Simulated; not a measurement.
Input and command of a plane-wave DFT calculation:

```yaml
crystal:
  lattice:
    - [-1.83, 1.83, 5.45]
    - [1.83, -1.83, 5.45]
    - [1.83, 1.83, -5.45]
  atoms:
    - { symbol: Hg, position: [0.111, 0.111, 0.0] }
    - { symbol: Hg, position: [0.889, 0.889, 0.0] }
    - { symbol: F, position: [0.3092385321, 0.2682549256, -0.0409836066] }
    - { symbol: F, position: [0.677, 0.677, 0.0] }
basis:
  ecutwfc: 420
kpoints:
  mp_grid: { grid: [10, 10, 10] }
hamiltonian:
  xc: pbesol
scf:
  occupations: { method: gaussian, width: 0.05 }
output:
  forces: true
  stress: true
  eigenvalues: true
```

```bash
dft run input.yaml --threads 1 --pin off --max-ram 2560MiB --backend cpu --events-out ev --progress --plain --runs-dir out
```

Processor: Arm Neoverse V2, 1 thread, on a host shared with other jobs.

Question: Estimate time, memory and problem size.

Answer: About 49 s on 1 thread of Arm Neoverse V2, with other jobs on the host, peak memory 0.67 GiB. It solves 33 bands at 282 k points (the mesh reduced by symmetry) with about 1407 plane waves, in 8 SCF iterations.
